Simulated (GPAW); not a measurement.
# AlGaP2 (P-4m2) in GPAW: equation of state with LDA

Aim: the equation of state of AlGaP2 with LDA.

Program: GPAW 26.7.0. These are calculated values, not measurements. Logs are shortened: lines on timing, memory, paths and dates and some standing lists are left out, and cuts for length are marked. The log counts tension as positive stress, the text compression.

## 1. Starting point

It takes space group P-4m2 (No. 115, tetragonal). The conventional cell has a = 3.865 Å, b = 3.865 Å, c = 5.456 Å, α = 90.00°, β = 90.00°, γ = 90.00°. Ga (site symmetry -4m2) is surrounded by 4 P at 2.37 Å. P (site symmetry 2mm) has 2 Al at 2.36 Å and 2 Ga at 2.37 Å as nearest neighbours. Al (site symmetry -4m2) is surrounded by 4 P at 2.36 Å.

The cell comes from a database or a generator and needn't be the stable form of this composition.

## 2. Equation of state, LDA

run.py

```python
from ase import Atoms
from ase.eos import EquationOfState
from ase.io import Trajectory
from ase.units import GPa
from gpaw import GPAW, PW

atoms = Atoms(['Ga', 'P', 'P', 'Al'],
              cell=[[3.86549234, 0.0, 0.0],
                    [0.0, 3.86549234, 0.0],
                    [0.0, 0.0, 5.45560781]],
              scaled_positions=[[0.0, 0.0, 0.0],
                                [0.5, 0.0, 0.7496088],
                                [0.0, 0.5, 0.2503912],
                                [0.5, 0.5, 0.5]],
              pbc=True)

traj = Trajectory('eos.traj', 'w')
volumes, energies = [], []
for x in [0.94, 0.96, 0.98, 1.0, 1.02, 1.04, 1.06]:
    a = atoms.copy()
    a.set_cell(atoms.cell * x**(1 / 3), scale_atoms=True)
    calc = GPAW(mode=PW(600),
                xc='LDA',
                kpts={'size': (7, 7, 5), 'gamma': True},
                occupations={'name': 'fermi-dirac', 'width': 0.05},
                nbands=18,
                convergence={'density': 1e-05, 'energy': 1e-05},
                maxiter=150,
                txt=f'eos-{x:.2f}.txt')
    a.calc = calc
    energies.append(a.get_potential_energy(force_consistent=True))
    volumes.append(a.get_volume())
    p = -a.get_stress()[:3].mean() / GPa
    calc.write(f'eos-{x:.2f}.gpw')
    traj.write(a)
    print(f'{x:.2f} {volumes[-1]:10.4f} A^3 {energies[-1]:14.6f} eV {p:9.3f} GPa', flush=True)

v0, e0, B = EquationOfState(volumes, energies, eos='birchmurnaghan').fit()
print(f'V0 = {v0:.4f} A^3, E0 = {e0:.6f} eV, B0 = {B / GPa:.2f} GPa')
```

Potentials or basis: the program's PAW data sets (release 1.2.1) made for this functional, pw.

Command:

```bash
> OMP_NUM_THREADS=1 python run.py
```

The log of the run:

```text
__  _  _
 | _ |_)|_||  |
 |__||  | ||/\| - 26.7.0

Input parameters:
  mode=PW(ecut=600.0),
  convergence={'density': 1e-05, 'energy': 1e-05},
  kpts=MonkhorstPack(size=(7, 7, 5), gamma=True),
  maxiter=150,
  nbands=18,
  occupations=Occupations(name='fermi-dirac', width=0.05),
  xc=XC(name='LDA')

Diagonalizing LCAO Hamiltonian
Converting LCAO to pw mode
   .--------.
  /|        |
 * |        |
 | |        |
 | | P      |
 | |  Al    |
 |P|        |
 | .--------.
 |/        /
 Ga-------*

Atoms  # Å, Bohr magnetons
|   | symbol |        x |        y |        z |    initial magnetic moments |
|---|--------|----------|----------|----------|-----------------------------|
| 0 |     Ga | 0.000000 | 0.000000 | 0.000000 | ( 0.0000,  0.0000,  0.0000) |
| 1 |      P | 1.893291 | 0.000000 | 4.006088 | ( 0.0000,  0.0000,  0.0000) |
| 2 |      P | 0.000000 | 1.893291 | 1.338150 | ( 0.0000,  0.0000,  0.0000) |
| 3 |     Al | 1.893291 | 1.893291 | 2.672119 | ( 0.0000,  0.0000,  0.0000) |

Unit cell  # Å
| periodic |        x |        y |        z |  lengths |    angles |
|----------|----------|----------|----------|----------|-----------|
|      yes | 3.786583 | 0.000000 | 0.000000 | 3.786583 | 90.000000 |
|      yes | 0.000000 | 3.786583 | 0.000000 | 3.786583 | 90.000000 |
|      yes | 0.000000 | 0.000000 | 5.344238 | 5.344238 | 90.000000 |

Number of symmetries: 8
Symmetry operations  # r_c * U_cc + t_c -> r_c
|   | kind |            matrix            |
|---|------|------------------------------|
| 0 |  E   |  1, 0, 0,  0, 1, 0,  0, 0, 1 |
| 1 |  σ   |  1, 0, 0,  0,-1, 0,  0, 0, 1 |
| 2 |  C2  |  0, 1, 0,  1, 0, 0,  0, 0,-1 |
| 3 |  S4  |  0, 1, 0, -1, 0, 0,  0, 0,-1 |
| 4 |  S4  |  0,-1, 0,  1, 0, 0,  0, 0,-1 |
| 5 |  C2  |  0,-1, 0, -1, 0, 0,  0, 0,-1 |
| 6 |  σ   | -1, 0, 0,  0, 1, 0,  0, 0, 1 |
| 7 |  C2  | -1, 0, 0,  0,-1, 0,  0, 0, 1 |

BZ-sampling:
  Number of BZ points: 245
  Number of IBZ points: 30

  Monkhorst-Pack size: [7, 7, 5]
  Monkhorst-Pack shift: [0, 0, 0]

K-points  # in reciprocal-cell coordinates
|     |                                coordinates |     weight |
|-----|--------------------------------------------|------------|
|   0 | (  0.00000000,   0.00000000,   0.00000000) | 0.00408163 |
|   1 | (  0.00000000,   0.00000000,   0.20000000) | 0.00816327 |
|   2 | (  0.00000000,   0.00000000,   0.40000000) | 0.00816327 |
|   3 | (  0.14285714,   0.00000000,   0.00000000) | 0.01632653 |
|   4 | (  0.14285714,   0.00000000,   0.20000000) | 0.03265306 |
|   5 | (  0.14285714,   0.00000000,   0.40000000) | 0.03265306 |
|   6 | (  0.14285714,   0.14285714,   0.00000000) | 0.01632653 |
|   7 | (  0.14285714,   0.14285714,   0.20000000) | 0.03265306 |
|   8 | (  0.14285714,   0.14285714,   0.40000000) | 0.03265306 |
|   9 | (  0.28571429,   0.00000000,   0.00000000) | 0.01632653 |
| ... |                                            |            |
|  29 | (  0.42857143,   0.42857143,   0.40000000) | 0.03265306 |

Plane wave coefficients: 2583
Cutoff: 600.0 eV

Spin-components: 1 (collinear spins)
Bands:           18
Projectors:      20
Spin-degeneracy: 2
Datatype:        complex128

Parallelization:
  kpt:    1
  domain: 1
  band:   1

Density:
  Valence electrons: 16.0
  Components: 1
  Grid points: [24 24 32]
  Charge: 0.0  # |e|

Potential:
  Grid points: [24 24 32]

species:
  Ga:
    name:    Gallium
    Z:       31.0
    valence: 3
    core:    28
    charge:  0.0  # [|e|]
    compensation charges:
      type: gauss
      rc: 0.37  # [Å]
      lmax: 2
    cutoffs:
      filter: 2.06  # [Å]
      core: 4.17  # [Å]
    projectors
    | kind |    occ | energy [eV] | rcut [Å] |
    |------|--------|-------------|----------|
    |   4s |  2.000 |      -9.167 |    1.164 |
    |   4p |  1.000 |      -2.734 |    1.164 |
    |    s |        |      18.045 |    1.164 |
    |    p |        |      24.478 |    1.164 |
    |    d |        |       0.000 |    1.164 |

    Using partial waves for Ga as LCAO basis

  P:
    name:    Phosphorus
    Z:       15.0
    valence: 5
    core:    10
    charge:  0.0  # [|e|]
    compensation charges:
      type: gauss
      rc: 0.30  # [Å]
      lmax: 2
    cutoffs:
      filter: 1.69  # [Å]
      core: 1.81  # [Å]
    projectors
    | kind |    occ | energy [eV] | rcut [Å] |
    |------|--------|-------------|----------|
    |   3s |  2.000 |     -14.015 |    0.953 |
    |   3p |  3.000 |      -5.596 |    0.953 |
    |    s |        |      13.197 |    0.953 |
    |    p |        |      21.615 |    0.953 |
    |    d |        |       0.000 |    0.953 |

    Using partial waves for P as LCAO basis

  Al:
    name:    Aluminium
    Z:       13.0
    valence: 3
    core:    10
    charge:  0.0  # [|e|]
    compensation charges:
      type: gauss
      rc: 0.34  # [Å]
      lmax: 2
    cutoffs:
      filter: 1.91  # [Å]
      core: 2.36  # [Å]
    projectors
    | kind |    occ | energy [eV] | rcut [Å] |
    |------|--------|-------------|----------|
    |   3s |  2.000 |      -7.830 |    1.085 |
    |   3p |  1.000 |      -2.783 |    1.085 |
    |    s |        |      19.382 |    1.085 |
    |    p |        |      24.428 |    1.085 |
    |    d |        |       0.000 |    1.085 |

    Using partial waves for Al as LCAO basis

Reference energy: -77931.689025  # eV

eigensolver:
  PPCG
  Converge bands: occupied
  niter=2

density mixing:
  MSR1-Mixer
  Pratt-step length: 0.05
  Maximum mixing coefficient: 0.75
  Old densities: 10
  SVD Regularization: 0.005
  Good broyden scale: 1.0
  Trust region scale: 1.0
  Backstep threshold: 4.0
  History deletion threshold: 6.0
  Fourier metric: weight=20.0, sigma=0.015

occupation numbers:
  Fermi-Dirac:
    width: 0.0500  # eV

poisson solver:
  ecut: 4800.0  # eV

xc functional:
  name: None

convergence criteria:
- Maximum integral of absolute [dens]ity change: 1e-05 electrons / valence electron
- Maximum [total energy] change in last 3 cyles: 1e-05 eV / valence electron
- Maximum integral of absolute [eigenst]ate change: 4e-08 eV^2 / valence electron
maximum number of iterations: 150

SCF iterations
|iter     | |      energy | eigst |  dens |
|---------|-|-------------|-------|-------|
|iter:   1| |  -22.281147 | -0.17 |       |
|iter:   2| |  -22.182340 | -2.18 | -0.80 |
|iter:   3| |  -21.696106 | -1.67 | -0.83 |
|iter:   4| |  -21.689327 | -3.09 | -1.50 |
|iter:   5| |  -21.688007 | -3.89 | -2.02 |
|iter:   6| |  -21.687786 | -4.88 | -2.47 |
|iter:   7| |  -21.687797 | -6.21 | -2.94 |
|iter:   8| |  -21.687797c| -7.74c| -3.85 |
|iter:   9| |  -21.687797c| -8.01c| -4.36 |
|iter:  10| |  -21.687797c| -8.95c| -5.44c|

Converged in 10 steps
Energy contributions relative to reference atoms: (reference = -77931.689025)

Energy contributions:
  Kinetic:          52.347369
  Coulomb:         -45.356356
  Zero:             -0.006241
  External:          0.000000
  Xc:              -28.672569
  Entropy:          -0.000000
  Spinorbit:         0.000000
  ----------------------------
  Free energy:     -21.687797
  Extrapolated:    -21.687797

dipole moment: (-19.939533, -19.939533, -13.691597)  # |e|*Ang

Fermi level: 5.649
Eigenvalues  # (at kpt = [0.000, 0.000, 0.000])
| band index |      eig [eV] | occ [0-2] |
|------------|---------------|-----------|
|          0 |        -7.447 |     2.000 |
|          1 |        -4.590 |     2.000 |
|          2 |        -1.341 |     2.000 |
|          3 |         2.387 |     2.000 |
|          4 |         2.387 |     2.000 |
|          5 |         4.895 |     2.000 |
[... 8 lines left out ...]
|         14 |        14.146 |     0.000 |
|         15 |        14.291 |     0.000 |
|        ... |               |           |
|         17 |        16.197 |     0.000 |

Gap: 1.399 eV
Transition (v -> c):
  (s=0, k=0, n=7, [0.00, 0.00, 0.00]) -> (s=0, k=27, n=8, [0.43, 0.43, 0.00])
Direct/indirect transitions are different
Direct gap: 1.450 eV
Transition at: (s=0, k=0, n=7, [0.00, 0.00, 0.00])

Stress tensor  # eV/Ang^3
|         x |         y |         z |
|-----------|-----------|-----------|
| -0.029971 |  0.000000 | -0.000000 |
|  0.000000 | -0.029971 |  0.000000 |
| -0.000000 |  0.000000 | -0.029973 |

# Writing to eos-0.94.gpw (mode='')
```

Run time: 2.5 min. Hardware: 1 thread of Arm Neoverse V2, shared host; peak memory 0.29 GiB.

Results:

```yaml
Equilibrium_volume: 20.09 Å³/atom
Bulk_modulus_at_fixed_shape_and_positions: 91 GPa
Pressure_derivative_of_the_bulk_modulus: 4.4
```

Energy against volume, from the lowest point:
```tsv
volume (Å³/atom)	energy (meV/atom)
19.157	13.26
19.564	3.91
19.972	0.00
20.379	0.96
20.787	6.28
21.195	15.51
21.602	28.25
```

Caveat: the data sets keep Ga 3d, Li 1s and Be 1s frozen, and some such compounds lay over 1.5 % in volume off other programs; the cell was scaled at fixed shape and fractional positions, which overstates the stiffness of a crystal with free parameters, most of all of layers and chains.
